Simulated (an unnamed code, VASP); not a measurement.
**Cross-check of TiFe between VASP and the unnamed code**

One calculation is typed for both programs; each brings its own data sets. How far apart do they land? The cell is taken from a series of runs on this material, whose earlier steps may have relaxed, scaled, displaced or heated it; both programs get it as it stands.

Program: the unnamed code. Level of theory: plane waves, with VASP 6.6.1 beside it; LDA. Results are calculated unless marked as measured.

### 1. Starting point

It takes space group Pm-3m (No. 221, cubic). Conventional cell: a = 2.976 Å, b = 2.976 Å, c = 2.976 Å, α = 90.00°, β = 90.00°, γ = 90.00°. Nearest to Ti lie 8 Fe at 2.58 Å. Nearest to Fe lie 8 Ti at 2.58 Å. Farther neighbours are not listed.

### 2. VASP: elastic constants, LDA

Elastic constants are differences of stresses under small strains, so they test the stress and the mesh.

Lines of VASP's logs that name or quote its potential files are left out.

The input, INCAR:

```
SYSTEM = TiFe
PREC = Accurate
ENCUT = 600
EDIFF = 1E-08
NELM = 120
ISMEAR = 1
SIGMA = 0.25
LREAL = .FALSE.
ALGO = Normal
GGA = CA
NBANDS = 16
LASPH = .TRUE.
LORBIT = 11
LWAVE = .FALSE.
LCHARG = .FALSE.
ISIF = 3
IBRION = 6
NFREE = 2
POTIM = 0.015
NSW = 1
GGA_COMPAT = .FALSE.
KPAR = 2
```

The input, POSCAR:

```
TiFe
1.0
    2.9760000000      0.0000000000      0.0000000000
    0.0000000000      2.9760000000      0.0000000000
    0.0000000000      0.0000000000      2.9760000000
Ti Fe
1 1
Direct
    0.5000000000      0.5000000000      0.5000000000
    0.0000000000      0.0000000000      0.0000000000
```

The input, KPOINTS:

```
Automatic mesh
0
Gamma
26 26 26
0 0 0
```

PAW data sets: Ti_sv and Fe (LDA family, release 64).

Run with:

```console
$ mpirun -np 2 vasp_std
```

Numbers of over 12 decimals in the logs are rounded to 6 here.

The program printed:

```text
[banner, memory and clock lines left out]
running    2 mpi-ranks, on    1 nodes
 distrk:  each k-point on    1 cores,    2 groups
 distr:  one band on    1 cores,    1 groups

 POSCAR found type information on POSCAR TiFe
 POSCAR found :  2 types and       2 ions
 LDA part: xc-table for (Slater(with rela. corr.)+CA(PZ))
 , standard interpolation
 POSCAR, INCAR and KPOINTS ok, starting setup
 FFT: planning ... GRIDC
 FFT: planning ... GRID_SOFT
 FFT: planning ... GRID
 WAVECAR not read
 entering main loop
       N       E                     dE             d eps       ncg     rms          rms(c)
DAV:   1     0.165065328115E+03    0.16507E+03   -0.11480E+04 18144   0.179E+03
DAV:   2    -0.758653434575E+01   -0.17265E+03   -0.16725E+03 18856   0.387E+02
DAV:   3    -0.208861824689E+02   -0.13300E+02   -0.13157E+02 30136   0.102E+02
DAV:   4    -0.214361429440E+02   -0.54996E+00   -0.54923E+00 20456   0.165E+01
DAV:   5    -0.214592021829E+02   -0.23059E-01   -0.23058E-01 26104   0.335E+00    0.148E+01
DAV:   6    -0.206586632583E+02    0.80054E+00   -0.22762E+01 20704   0.643E+01    0.143E+01
DAV:   7    -0.201662044981E+02    0.49246E+00   -0.24023E+01 24064   0.509E+01    0.156E+01
DAV:   8    -0.188123811255E+02    0.13538E+01   -0.62375E+00 26360   0.264E+01    0.257E+00
DAV:   9    -0.187800825978E+02    0.32299E-01   -0.13995E-01 19664   0.372E+00    0.175E+00
DAV:  10    -0.187806887712E+02   -0.60617E-03   -0.92603E-02 26344   0.330E+00    0.421E-01
DAV:  11    -0.187788234839E+02    0.18653E-02   -0.72162E-03 21368   0.105E+00    0.186E-01
DAV:  12    -0.187785023528E+02    0.32113E-03   -0.95024E-04 22768   0.255E-01    0.579E-02
DAV:  13    -0.187784750625E+02    0.27290E-04   -0.12940E-04 20336   0.148E-01    0.330E-02
DAV:  14    -0.187784686093E+02    0.64533E-05   -0.24496E-05 23552   0.508E-02    0.780E-03
DAV:  15    -0.187784683875E+02    0.22176E-06   -0.18254E-06 21664   0.138E-02    0.973E-04
DAV:  16    -0.187784683857E+02    0.17958E-08   -0.31287E-08 17592   0.185E-03
   1 F= -.18778468E+02 E0= -.18780793E+02  d E =0.697529E-02
[... from here on, the cycles between the ionic steps are left out ...]
   2 F= -.18729624E+02 E0= -.18732007E+02  d E =0.714791E-02
   3 F= -.18815334E+02 E0= -.18817474E+02  d E =0.642097E-02
   9 F= -.18777472E+02 E0= -.18779796E+02  d E =0.697092E-02
  10 F= -.18777472E+02 E0= -.18779796E+02  d E =0.697091E-02
  11 F= -.18777472E+02 E0= -.18779796E+02  d E =0.697093E-02
  12 F= -.18777472E+02 E0= -.18779796E+02  d E =0.697090E-02
  13 F= -.18777472E+02 E0= -.18779796E+02  d E =0.697093E-02
  14 F= -.18778027E+02 E0= -.18780352E+02  d E =0.697600E-02
  15 F= -.18778027E+02 E0= -.18780352E+02  d E =0.697604E-02
  16 F= -.18778022E+02 E0= -.18780347E+02  d E =0.697603E-02
 Finite differences progress:
  Degree of freedom:   8/  8
  Displacement:        1/  2
  Total:              15/ 16
 bond charge predicted
       N       E                     dE             d eps       ncg     rms          rms(c)
DAV:   1    -0.187782400229E+02   -0.21819E-03   -0.23653E+00 47040   0.828E+00    0.357E-01
DAV:   2    -0.187791467225E+02   -0.90670E-03   -0.14426E-02 65720   0.128E+00    0.377E-01
DAV:   3    -0.187785934949E+02    0.55323E-03   -0.52290E-03 64216   0.782E-01    0.253E-01
DAV:   4    -0.187780618872E+02    0.53161E-03   -0.12355E-03 48088   0.308E-01    0.741E-02
DAV:   5    -0.187780265228E+02    0.35364E-04   -0.13494E-04 69296   0.146E-01    0.173E-02
DAV:   6    -0.187780226571E+02    0.38657E-05   -0.57319E-06 69880   0.289E-02    0.802E-03
DAV:   7    -0.187780218825E+02    0.77458E-06   -0.25909E-06 69640   0.188E-02    0.892E-04
DAV:   8    -0.187780218870E+02   -0.45434E-08   -0.62374E-08 48232   0.324E-03
  17 F= -.18778022E+02 E0= -.18780347E+02  d E =0.697604E-02
 Finite differences progress:
  Degree of freedom:   8/  8
  Displacement:        2/  2
  Total:              16/ 16
```

Parts of OUTCAR (step 2):

```text
ion  position               nearest neighbor table
   1  0.500  0.500  0.500-   2 2.58   2 2.58   2 2.58   2 2.58   2 2.58   2 2.58   2 2.58   2 2.58

  LATTYP: Found a simple cubic cell.
 ALAT       =     2.9760000000

 Subroutine GETGRP returns: Found 48 space group operations
 (whereof 48 operations were pure point group operations)

The static configuration has the point symmetry O_h .

 Found    560 irreducible k-points:

   k-points           NKPTS =    560   k-points in BZ     NKDIM =    560   number of bands    NBANDS=     16

   dimension x,y,z NGX =    24 NGY =   24 NGZ =   24
   dimension x,y,z NGXF=    48 NGYF=   48 NGZF=   48

   ENCUT  =  600.0 eV  44.10 Ry    6.64 a.u.   5.94  5.94  5.94*2*pi/ulx,y,z

   NELECT =      20.0000    total number of electrons

 k-points in reciprocal lattice and weights: Automatic mesh
   0.00000000  0.00000000  0.00000000       0.000
   0.03846154  0.00000000  0.00000000       0.000
   0.07692308  0.00000000  0.00000000       0.000
   0.11538462  0.00000000  0.00000000       0.000
   0.15384615  0.00000000  0.00000000       0.000
   0.19230769  0.00000000  0.00000000       0.000
   0.23076923  0.00000000  0.00000000       0.000
   0.26923077  0.00000000  0.00000000       0.000
   0.30769231  0.00000000  0.00000000       0.000
[...]
0.50000000  0.50000000  0.46153846       0.000
   0.50000000  0.50000000  0.50000000       0.000

 average (electrostatic) potential at core
       1 -72.8605       2 -41.6695

 E-fermi :   7.9866

 k-point     1 :       0.0000    0.0000    0.0000
  band No.  band energies     occupation
    ...
      6       4.3607      2.00000
      7       4.3617      2.00000
      8       7.0457      2.00000
      9       7.0466      2.00000
     10       7.0466      2.00000
     11       9.1928     -0.00000
     12       9.1948     -0.00000
     13      11.0836     -0.00000
     14      11.0836     -0.00000
     15      11.0846     -0.00000
    ...

 k-point     2 :       0.0385    0.0000    0.0000
  band No.  band energies     occupation
    ...
      6       4.3749      2.00000
      7       4.3772      2.00000
      8       7.0444      2.00000
      9       7.0444      2.00000
     10       7.0523      2.00000
     11       9.1772     -0.00000
     12       9.1998     -0.00000
     13      11.0390     -0.00000
     14      11.0390     -0.00000
     15      11.0762     -0.00000
    ...

 k-point     3 :       0.0769    0.0000    0.0000
  band No.  band energies     occupation
    ...
      6       4.4172      2.00000
      7       4.4227      2.00000
      8       7.0382      2.00000
      9       7.0382      2.00000
     10       7.0721      2.00000
     11       9.1249     -0.00000
     12       9.2198     -0.00000
     13      10.9119     -0.00000
     14      10.9119     -0.00000
     15      11.0514     -0.00000
    ...

  Total       -2.8703013     -2.8697998     -2.8697998      0.0000000      0.0000000     -0.0000000
  in kB     -174.4774434   -174.4469575   -174.4469575      0.0000000      0.0000000     -0.0000000
  external PRESSURE =    -174.4571195 kB  Pullay stress =       0.0000000 kB

  energy-cutoff  :      600.00
  volume of cell :       26.36
      direct lattice vectors                 reciprocal lattice vectors
     2.976000000  0.000000000  0.000000000     0.336021505  0.000000000  0.000000000
     0.000000000  2.976000000  0.000000000     0.000000000  0.336021505  0.000000000
     0.000000000  0.000000000  2.976000000     0.000000000  0.000000000  0.336021505

 POSITION                                       TOTAL-FORCE (eV/Angst)
 -----------------------------------------------------------------------------------
      1.48800      1.48800      1.48800        -0.059441      0.000000     -0.000000
     -0.01500      0.00000      0.00000         0.059441      0.000000      0.000000
 -----------------------------------------------------------------------------------
    total drift:                                0.000221      0.000000     -0.000000

  FREE ENERGIE OF THE ION-ELECTRON SYSTEM (eV)
  ---------------------------------------------------
  free  energy   TOTEN  =       -18.7780218870 eV

  energy  without entropy=      -18.7849979276  energy(sigma->0) =      -18.78034723

  SYMMETRIZED ELASTIC MODULI (kBar)
 Direction    XX          YY          ZZ          XY          YZ          ZX
 --------------------------------------------------------------------------------
 XX        3409.5153    800.2056    800.2056      0.0000      0.0000      0.0000
 YY         800.2056   3409.5153    800.2056     -0.0000      0.0000      0.0000
 ZZ         800.2056    800.2056   3409.5153      0.0000      0.0000     -0.0000
 XY           0.0000     -0.0000      0.0000    538.6187      0.0000      0.0000
 YZ           0.0000      0.0000      0.0000      0.0000    538.6187      0.0000
 ZX           0.0000      0.0000     -0.0000      0.0000      0.0000    538.6187
 --------------------------------------------------------------------------------

 Eigenvectors and eigenvalues of the dynamical matrix
 ----------------------------------------------------

   1 f  =    6.120505 THz    38.456266 2PiTHz  204.158066 cm-1    25.312363 meV
             X         Y         Z           dx          dy          dz
      1.488000  1.488000  1.488000     0.000000    0.732804   -0.000000
      0.000000  0.000000  0.000000    -0.000000   -0.680440   -0.000000

   2 f  =    6.120505 THz    38.456266 2PiTHz  204.158066 cm-1    25.312363 meV
             X         Y         Z           dx          dy          dz
      1.488000  1.488000  1.488000     0.000000    0.000000    0.732804
      0.000000  0.000000  0.000000    -0.000000    0.000000   -0.680440

   3 f  =    6.120505 THz    38.456266 2PiTHz  204.158066 cm-1    25.312363 meV
             X         Y         Z           dx          dy          dz
      1.488000  1.488000  1.488000    -0.732804    0.000000    0.000000
      0.000000  0.000000  0.000000     0.680440   -0.000000    0.000000

   4 f/i=    0.008606 THz     0.054075 2PiTHz    0.287076 cm-1     0.035593 meV
             X         Y         Z           dx          dy          dz
      1.488000  1.488000  1.488000     0.037562    0.229808    0.639356
      0.000000  0.000000  0.000000     0.040453    0.247493    0.688558

   5 f/i=    0.008606 THz     0.054075 2PiTHz    0.287076 cm-1     0.035593 meV
             X         Y         Z           dx          dy          dz
      1.488000  1.488000  1.488000     0.631951    0.223286   -0.117384
      0.000000  0.000000  0.000000     0.680584    0.240470   -0.126418

   6 f/i=    0.008606 THz     0.054075 2PiTHz    0.287076 cm-1     0.035593 meV
             X         Y         Z           dx          dy          dz
      1.488000  1.488000  1.488000     0.249449   -0.600275    0.201106
      0.000000  0.000000  0.000000     0.268646   -0.646470    0.216582

 ELASTIC MODULI CONTR FROM IONIC RELAXATION (kBar)
 Direction    XX          YY          ZZ          XY          YZ          ZX
 --------------------------------------------------------------------------------
 XX           0.0000      0.0000      0.0000      0.0000      0.0000      0.0000
 YY           0.0000      0.0000      0.0000      0.0000      0.0000      0.0000
 ZZ           0.0000      0.0000      0.0000      0.0000      0.0000      0.0000
 XY           0.0000      0.0000      0.0000      0.0000      0.0000      0.0000
 YZ           0.0000      0.0000      0.0000      0.0000      0.0000      0.0000
 ZX           0.0000      0.0000      0.0000      0.0000      0.0000      0.0000
 --------------------------------------------------------------------------------

 TOTAL ELASTIC MODULI (kBar)
 Direction    XX          YY          ZZ          XY          YZ          ZX
 --------------------------------------------------------------------------------
 XX        3409.5153    800.2056    800.2056      0.0000      0.0000      0.0000
 YY         800.2056   3409.5153    800.2056     -0.0000      0.0000      0.0000
 ZZ         800.2056    800.2056   3409.5153      0.0000      0.0000     -0.0000
 XY           0.0000     -0.0000      0.0000    538.6187      0.0000      0.0000
 YZ           0.0000      0.0000      0.0000      0.0000    538.6187      0.0000
 ZX           0.0000      0.0000     -0.0000      0.0000      0.0000    538.6187
 --------------------------------------------------------------------------------

 total charge
# of ion       s       p       d       tot
------------------------------------------
    1        2.260   6.191   1.897  10.349
    2        0.504   0.464   6.382   7.350
--------------------------------------------------
tot          2.764   6.655   8.280  17.699

[... 3 further parts left out ...]
```

This run has no spin polarisation, so a moment on Fe, if there is one, isn't seen.

Levels, forces or a CONTCAR printed for this step are those of its last displaced cell, not of the structure at rest.

(Part 1 of 2 ends here.)

[Lines on the potential files, build, host, timing and source positions are cut from VASP's logs without a mark.]

[Logs are printed without paths, hosts, clocks, repeated set-up lines and the standing remarks that a program may print on its own settings, such as how far it seeks lower states.]

[Hosts, paths, dates, database ids (printed as entryN), source tags and the programs' standing remarks are cut or masked in the printed files.]

[VASP runs that did not converge can be left out without a line of their own.]
